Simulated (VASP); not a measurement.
# Hf2S (P6_3/mmc) in VASP: further runs

The runs below take Hf2S through single point, with PBE.

All numbers are computed with VASP 6.6.1; they aren't measurements. Logs are shortened: lines on timing, memory, paths and dates and some standing lists are left out, and cuts for length are marked.

## (1) Starting point

The structure is hexagonal, space group P6_3/mmc (No. 194). The conventional cell has a = 3.374 Å, b = 3.374 Å, c = 11.717 Å, α = 90.00°, β = 90.00°, γ = 120.00°. Around Hf (site symmetry 3m) lie 3 S at 2.62 Å. Around S (site symmetry -6m2) lie 6 Hf at 2.62 Å.

The cell comes from a database or a generator and needn't be the stable form of this composition.

## (2) Single point, PBE

The input, INCAR:

```
SYSTEM = Hf2S
PREC = Accurate
ENCUT = 460
EDIFF = 1E-6
ISMEAR = 0
SIGMA = 0.2
LREAL = .FALSE.
LASPH = .TRUE.
NELM = 100
ALGO = Normal
ISIF = 2
LWAVE = .FALSE.
LCHARG = .FALSE.
GGA = PE
ADDGRID = .FALSE.
```

The input, KPOINTS:

```
Automatic mesh
0
G
  6 6 2
  0 0 0
```

The input, POSCAR:

```
Hf2S
1.0
    3.3742737662      0.0000000000      0.0000000000
   -1.6871368831      2.9222068008      0.0000000000
    0.0000000000      0.0000000000     11.7174070300
Hf S
4 2
Direct
    0.3555060000      0.6688590000      0.1034750000
    0.6573870000      0.3432080000      0.6028070000
    0.3438500000      0.6704770000      0.3966400000
    0.6662110000      0.3415440000      0.9034230000
   -0.0096370000      0.0119550000      0.2488950000
   -0.0151330000     -0.0048440000      0.7528780000
```

Potentials or basis: VASP PAW PBE potentials, release 64 (Hf_pv, S).

Started as:

```console
$ cat potpaw_PBE.64/Hf_pv/POTCAR potpaw_PBE.64/S/POTCAR > POTCAR
$ mpirun -np 1 vasp_std > vasp.out
```

OUTCAR:

```text
SYSTEM = Hf2S
   PREC = Accurate
   ENCUT = 460
   EDIFF = 1E-6
   ISMEAR = 0
   LREAL = .FALSE.
   LASPH = .TRUE.
   NELM = 100
   ISIF = 2
   GGA = PE

 Found     40 irreducible k-points:

 Following reciprocal coordinates:
            Coordinates               Weight
  0.000000  0.000000  0.000000      1.000000
  0.166667 -0.000000  0.000000      2.000000
  0.000000  0.166667  0.000000      2.000000
 -0.166667  0.166667  0.000000      2.000000
  0.333333 -0.000000  0.000000      2.000000
  0.000000  0.333333  0.000000      2.000000
   k-points           NKPTS =     40   k-points in BZ     NKDIM =     40   number of bands    NBANDS=     31
   number of dos      NEDOS =    301   number of ions     NIONS =      6
   total plane-waves  NPLWV =  48384
   dimension x,y,z NGX =    24 NGY =   24 NGZ =   84
   dimension x,y,z NGXF=    48 NGYF=   48 NGZF=  168
   ions per type =               4   2
   NGX,Y,Z   is equivalent  to a cutoff of  11.82, 11.82, 11.92 a.u.
   NGXF,Y,Z  is equivalent  to a cutoff of  23.65, 23.65, 23.84 a.u.
 SYSTEM =  Hf2S
   PREC   = accura    normal or accurate (medium, high low for compatibility)
   ISTART =      0    job   : 0-new  1-cont  2-samecut
   ICHARG =      2    charge: 1-file 2-atom 10-const
   ISPIN  =      1    spin polarized calculation?
   LNONCOLLINEAR =      F non collinear calculations
   LSORBIT =      F    spin-orbit coupling
   LASPH  =      T    aspherical Exc in radial PAW
   ENCUT  =  460.0 eV  33.81 Ry    5.81 a.u.   5.90  5.90 20.49*2*pi/ulx,y,z
   NELM   =    100;   NELMIN=  2; NELMDL= -5     # of ELM steps
   EDIFF  = 0.1E-05   stopping-criterion for ELM
   LREAL  =      F    real-space projection
   EDIFFG = 0.1E-04   stopping-criterion for IOM
   NSW    =      0    number of steps for IOM
   IBRION =     -1    ionic relax: 0-MD 1-quasi-New 2-CG
   NFREE  =      0    steps in history (QN), initial steepest desc. (CG)
   ISIF   =      2    stress and relaxation
   ISYM   =      2    0-nonsym 1-usesym 2-fastsym
   POTIM  = 0.5000    time-step for ionic-motion
   TEBEG  =    0.0;   TEEND  =   0.0 temperature during run
   PSTRESS=    0.0 pullay stress
   NELECT =      52.0000    total number of electrons
   NUPDOWN=      -1.0000    fix difference up-down
   EMIN   =  10.00;   EMAX   =-10.00  energy-range for DOS
   EFERMI =   0.00;   METHOD = LEGACY
   ISMEAR =     0;   SIGMA  =   0.20  broadening in eV -4-tet -1-fermi 0-gaus
   EFERMI_NEDOS =   21; number of points for ismear=-14 and -15
   IALGO  =     38    algorithm
   IMIX   =      4    mixing-type and parameters
     AMIX     =   0.40;   BMIX     =  1.00
     AMIX_MAG =   1.60;   BMIX_MAG =  1.00
  volume/ion in A,a.u.               =      19.26       129.95
  Fermi-wavevector in a.u.,A,eV,Ry     =   1.254590  2.370831 21.415503  1.573995
  Thomas-Fermi vector in A             =   2.388387
   LORBIT       =      0    0 simple, 1 ext, 2 COOP (PROOUT), +10 PAW based schemes
   GGA     = PE    functional components
   LHFCALC =     F    Hartree Fock is set to
   AEXX    =    0.0000 exact exchange contribution
   IVDW    =     0    specifies the selected vdW correction
   LEPSILON=     F    determine dielectric tensor
   LRPA    =     F    only Hartree local field effects (RPA)
 non-spin polarized calculation
 Gauss-broadening in eV      SIGMA  =   0.20
  energy-cutoff  :      460.00
  volume of cell :      115.54
 maximum number of plane-waves:      2622
   NGX = 11   NGY = 11   NGZ = 41

 number of electron      52.0000002 magnetization

 Free energy of the ion-electron system (eV)
  ---------------------------------------------------
  ext. energy  EPLUGINS =         0.00000000
  ---------------------------------------------------
  free energy    TOTEN  =       -54.07927568 eV

  energy without entropy =      -54.03430990  energy(sigma->0) =      -54.05679279

 E-fermi :   6.4269     XC(G=0): -11.3847

 val. band max:        6.4222038863   @ k =   0.1667  -0.0000   0.0000
 cond. band min:       6.5549015074   @ k =   0.3333   0.3333   0.0000
 fundamental gap:      0.1326976211
 Fermi energy:         6.4268710628

 k-point     1 :       0.0000    0.0000    0.0000
  band No.  band energies     occupation
      1     -24.8631      2.00000
      2     -24.7335      2.00000
      3     -24.4463      2.00000
      4     -24.3696      2.00000
      5     -24.3605      2.00000
      6     -24.3165      2.00000
      7     -24.3049      2.00000
      8     -24.2852      2.00000
      9     -24.2771      2.00000
     10     -24.2674      2.00000
     11     -24.1997      2.00000
     12     -24.1808      2.00000
     13      -9.0595      2.00000
     14      -8.8967      2.00000
     15      -1.4795      2.00000
     16      -0.5663      2.00000
     17       1.8962      2.00000
     18       2.6985      2.00000
     19       2.9165      2.00000
     20       3.0548      2.00000
     21       3.1329      2.00000
     22       3.4569      2.00000
     23       4.8201      2.00000
     24       6.2576      1.76858
     25       6.3076      1.60097
     26       6.8760      0.00150
     27       6.9705      0.00012
     28       7.0125      0.00003
     29       7.0433      0.00001
     30       7.1572      0.00000
     31       7.3923      0.00000

 k-point     2 :       0.1667   -0.0000    0.0000
  band No.  band energies     occupation
      1     -24.8283      2.00000
      2     -24.7081      2.00000
      3     -24.5259      2.00000
      4     -24.4433      2.00000
      5     -24.3946      2.00000
      6     -24.3801      2.00000
      7     -24.3540      2.00000
      8     -24.3415      2.00000
      9     -24.2879      2.00000
     10     -24.2848      2.00000
     11     -24.2377      2.00000
     12     -24.1968      2.00000
     13      -8.8029      2.00000
     14      -8.6693      2.00000
     15      -0.9098      2.00000
     16      -0.2171      2.00000
     17       1.1995      2.00000
     18       1.7669      2.00000
     19       2.6748      2.00000
     20       2.8592      2.00000
     21       2.9074      2.00000
     22       3.9707      2.00000
     23       4.1791      2.00000
     24       5.3662      2.00000
     25       6.3021      1.62237
     26       6.4222      1.02633
     27       6.6811      0.07228
     28       7.2825      0.00000
     29       7.3605      0.00000
     30       7.5995      0.00000
     31       8.0711      0.00000

 k-point     3 :       0.0000    0.1667    0.0000
  band No.  band energies     occupation
      1     -24.8272      2.00000
      2     -24.7074      2.00000
      3     -24.5304      2.00000
      4     -24.4476      2.00000
      5     -24.3931      2.00000
      6     -24.3783      2.00000
      7     -24.3520      2.00000
      8     -24.3392      2.00000
      9     -24.2888      2.00000
     10     -24.2831      2.00000
     11     -24.2374      2.00000
     12     -24.1989      2.00000
     13      -8.8023      2.00000
     14      -8.6699      2.00000
     15      -0.9082      2.00000
     16      -0.2157      2.00000
     17       1.2071      2.00000
     18       1.7371      2.00000
     19       2.6406      2.00000
     20       2.8951      2.00000
     21       2.9360      2.00000
     22       3.9799      2.00000
     23       4.1749      2.00000
     24       5.3637      2.00000
     25       6.2957      1.64648
     26       6.4194      1.04217
     27       6.6630      0.09505
     28       7.2828      0.00000
     29       7.3651      0.00000
     30       7.6013      0.00000
     31       8.0984      0.00000

 k-point     4 :      -0.1667    0.1667    0.0000
  band No.  band energies     occupation
      1     -24.8262      2.00000
      2     -24.7067      2.00000
      3     -24.5369      2.00000
      4     -24.4549      2.00000
      5     -24.3892      2.00000
      6     -24.3797      2.00000
      7     -24.3394      2.00000
      8     -24.3344      2.00000
      9     -24.2976      2.00000
     10     -24.2789      2.00000
     11     -24.2266      2.00000
     12     -24.2113      2.00000
     13      -8.8024      2.00000
     14      -8.6693      2.00000
     15      -0.9256      2.00000
     16      -0.2181      2.00000
     17       1.3053      2.00000
     18       1.7973      2.00000
     19       2.4984      2.00000
     20       2.8461      2.00000
     21       2.8921      2.00000
     22       3.9660      2.00000
     23       4.2321      2.00000
     24       5.4222      2.00000
     25       6.2873      1.67639
     26       6.4013      1.14367
     27       6.6306      0.14965
     28       7.2413      0.00000
     29       7.3461      0.00000
     30       7.6803      0.00000
     31       8.1148      0.00000

 k-point     5 :       0.3333   -0.0000    0.0000
  band No.  band energies     occupation
      1     -24.7747      2.00000
      2     -24.6873      2.00000
      3     -24.6823      2.00000
      4     -24.6233      2.00000
      5     -24.5059      2.00000
      6     -24.4450      2.00000
      7     -24.4103      2.00000
      8     -24.3946      2.00000
      9     -24.3896      2.00000
     10     -24.3170      2.00000
     11     -24.2640      2.00000
     12     -24.2257      2.00000
     13      -8.2645      2.00000
     14      -8.1343      2.00000
     15      -0.4134      2.00000
     16      -0.0186      2.00000
     17       0.1557      2.00000
     18       0.3914      2.00000
     19       2.2679      2.00000
     20       2.4318      2.00000
     21       3.6236      2.00000
     22       3.8936      2.00000
     23       4.5800      2.00000
     24       4.9517      2.00000
     25       5.5238      2.00000
     26       5.6550      2.00000
     27       6.2508      1.78687
     28       7.4512      0.00000
     29       7.8307      0.00000
     30       8.2565      0.00000
     31       8.6187      0.00000

 k-point     6 :       0.0000    0.3333    0.0000
  band No.  band energies     occupation
      1     -24.7715      2.00000
      2     -24.6920      2.00000
      3     -24.6829      2.00000
      4     -24.6281      2.00000
      5     -24.5032      2.00000
      6     -24.4438      2.00000
      7     -24.4083      2.00000
      8     -24.3942      2.00000
      9     -24.3846      2.00000
     10     -24.3188      2.00000
     11     -24.2675      2.00000
     12     -24.2260      2.00000
     13      -8.2626      2.00000
     14      -8.1362      2.00000
     15      -0.4101      2.00000
     16      -0.0363      2.00000
     17       0.1594      2.00000
     18       0.3979      2.00000
     19       2.2291      2.00000
     20       2.4897      2.00000
     21       3.6096      2.00000
     22       3.9082      2.00000
     23       4.6123      2.00000
     24       4.9469      2.00000
     25       5.5279      2.00000
     26       5.6643      2.00000
     27       6.2029      1.88676
     28       7.4561      0.00000
     29       7.7894      0.00000
     30       8.2641      0.00000
     31       8.6342      0.00000

 [... further k-points ...]

------------------------ aborting loop because EDIFF is reached ----------------------------------------

  FORCE on cell =-STRESS in cart. coord.  units (eV):
  Direction    XX          YY          ZZ          XY          YZ          ZX
  --------------------------------------------------------------------------------------
  -------------------------------------------------------------------------------------
  Total        0.8173739      1.2979054      1.7043890      0.1185548      0.0710181      0.0513189
  in kB       11.3346619     17.9982729     23.6350506      1.6440199      0.9848200      0.7116475
  external PRESSURE =      17.6559951 kB  Pullay stress =       0.0000000 kB

 VOLUME and BASIS-vectors are now :
 -----------------------------------------------------------------------------
  energy-cutoff  :      460.00
  volume of cell :      115.54
      direct lattice vectors                 reciprocal lattice vectors
     3.374273766  0.000000000  0.000000000     0.296360067  0.171103565  0.000000000
    -1.687136883  2.922206801  0.000000000     0.000000000  0.342207129  0.000000000
     0.000000000  0.000000000 11.717407030     0.000000000  0.000000000  0.085343114

 POSITION                                       TOTAL-FORCE (eV/Angst)
 -----------------------------------------------------------------------------------
      0.07112      1.95454      1.21246        -0.679306      0.090339     -0.245115
      1.63916      1.00292      7.06333         0.148786     -0.190347     -0.150936
      0.02906      1.95927      4.64759        -0.416170      0.089964      0.445272
      1.67175      0.99806     10.58578         0.071857     -0.172575     -0.298118
      3.32159      0.03493      2.91640         0.757248     -0.108529      0.267546
      1.64425      2.90805      8.82178         0.117584      0.291149     -0.018649
 -----------------------------------------------------------------------------------
    total drift:                                0.000050     -0.000100      0.000536

  FREE ENERGIE OF THE ION-ELECTRON SYSTEM (eV)
  ---------------------------------------------------
  free  energy   TOTEN  =       -54.0792756817 eV

  energy  without entropy=      -54.0343098994  energy(sigma->0) =      -54.05679279
```

Wall time 44 s (1 thread of Intel Xeon 6975P-C (Granite Rapids), shared host); peak memory 0.26 GiB.

These settings aren't checked as converged: the numbers below hold their error.

What came out:

```
Free energy            : -54.0793 eV
Pressure               : 1.8 GPa
Largest force          : 0.810 eV/Å
Band gap on the k mesh : none (metal or under the smearing width)
```

## (3) Single point, PBE

Edit INCAR of step 2 so:

```diff
@@ -5,3 +5,3 @@
 ISMEAR = 0
-SIGMA = 0.2
+SIGMA = 0.1
 LREAL = .FALSE.
```

KPOINTS is that of step 2.

The input, POSCAR:

```
Hf2S
1.0
    3.3742737662      0.0000000000      0.0000000000
   -1.6871368831      2.9222068008      0.0000000000
    0.0000000000      0.0000000000     11.7174070300
Hf S
4 2
Direct
    0.3333333333      0.6666666667      0.1001883600
    0.6666666667      0.3333333333      0.6001883600
    0.3333333333      0.6666666667      0.3998116400
    0.6666666667      0.3333333333      0.8998116400
    0.0000000000      0.0000000000      0.2500000000
    0.0000000000      0.0000000000      0.7500000000
```

Potentials or basis: VASP PAW PBE potentials, release 64 (Hf_pv, S).

Started as:

```console
$ cat potpaw_PBE.64/Hf_pv/POTCAR potpaw_PBE.64/S/POTCAR > POTCAR
$ mpirun -np 1 vasp_std > vasp.out
```

Wall time 16 s (1 thread of Intel Xeon 6975P-C (Granite Rapids), shared host); peak memory 0.21 GiB.

The run converged, but some of its settings lie outside the range that counts as converged, so its numbers aren't taken as properties of the crystal.

Results:

```
Free energy            : -54.1458 eV
Pressure               : 1.5 GPa
Largest force          : 0.135 eV/Å
Band gap on the k mesh : none (metal or under the smearing width)
```

## (4) Single point, PBE

INCAR is that of step 3.

KPOINTS is that of step 3.

The input, POSCAR:

```
Hf2S
1.0
    3.3742737662      0.0000000000      0.0000000000
   -1.6871368831      2.9222068008      0.0000000000
    0.0000000000      0.0000000000     11.7174070300
Hf S
4 2
Direct
    0.3555060000      0.6688590000      0.1034750000
    0.6573870000      0.3432080000      0.6028070000
    0.3438500000      0.6704770000      0.3966400000
    0.6662110000      0.3415440000      0.9034230000
   -0.0096370000      0.0119550000      0.2488950000
   -0.0151330000     -0.0048440000      0.7528780000
```

Started as:

```console
$ cat potpaw_PBE.64/Hf_pv/POTCAR potpaw_PBE.64/S/POTCAR > POTCAR
$ mpirun -np 1 vasp_std > vasp.out
```

It took 57 s on 1 thread of Intel Xeon 6975P-C (Granite Rapids), shared host; peak memory 0.26 GiB.

The run converged, but some of its settings lie outside the range that counts as converged, so its numbers aren't taken as properties of the crystal.

Results:

```
Free energy            : -54.0623 eV
Pressure               : 1.8 GPa
Largest force          : 0.808 eV/Å
Band gap on the k mesh : none (metal or under the smearing width)
```

## (5) Single point, PBE

Edit INCAR of step 4 so:

```diff
@@ -5,3 +5,3 @@
 ISMEAR = 0
-SIGMA = 0.1
+SIGMA = 0.01
 LREAL = .FALSE.
```

KPOINTS is that of step 4.

The input, POSCAR:

```
Hf2S
1.0
    3.3742737662      0.0000000000      0.0000000000
   -1.6871368831      2.9222068008      0.0000000000
    0.0000000000      0.0000000000     11.7174070300
Hf S
4 2
Direct
    0.3333333333      0.6666666667      0.1001883600
    0.6666666667      0.3333333333      0.6001883600
    0.3333333333      0.6666666667      0.3998116400
    0.6666666667      0.3333333333      0.8998116400
    0.0000000000      0.0000000000      0.2500000000
    0.0000000000      0.0000000000      0.7500000000
```

Started as:

```console
$ cat potpaw_PBE.64/Hf_pv/POTCAR potpaw_PBE.64/S/POTCAR > POTCAR
$ mpirun -np 1 vasp_std > vasp.out
```

It took 18 s on 1 thread of Intel Xeon 6975P-C (Granite Rapids), shared host; peak memory 0.21 GiB.

These settings aren't checked as converged: the numbers below hold their error.

Results:

```
Free energy            : -54.1377 eV
Pressure               : 1.5 GPa
Largest force          : 0.148 eV/Å
Band gap on the k mesh : none (metal or under the smearing width)
```

## (6) Single point, PBE

INCAR is that of step 5.

KPOINTS is that of step 5.

The input, POSCAR:

```
Hf2S
1.0
    3.3742737662      0.0000000000      0.0000000000
   -1.6871368831      2.9222068008      0.0000000000
    0.0000000000      0.0000000000     11.7174070300
Hf S
4 2
Direct
    0.3555060000      0.6688590000      0.1034750000
    0.6573870000      0.3432080000      0.6028070000
    0.3438500000      0.6704770000      0.3966400000
    0.6662110000      0.3415440000      0.9034230000
   -0.0096370000      0.0119550000      0.2488950000
   -0.0151330000     -0.0048440000      0.7528780000
```

Potentials or basis: VASP PAW PBE potentials, release 64 (Hf_pv, S).

Started as:

```console
$ cat potpaw_PBE.64/Hf_pv/POTCAR potpaw_PBE.64/S/POTCAR > POTCAR
$ mpirun -np 1 vasp_std > vasp.out
```

Wall time 53 s (1 thread of Intel Xeon 6975P-C (Granite Rapids), shared host); peak memory 0.26 GiB.

The run converged, but some of its settings lie outside the range that counts as converged, so its numbers aren't taken as properties of the crystal.

Results:

- Free energy: -54.0556 eV
- Pressure: 1.7 GPa
- Largest force: 0.808 eV/Å
- Band gap on the k mesh: none (metal or under the smearing width)
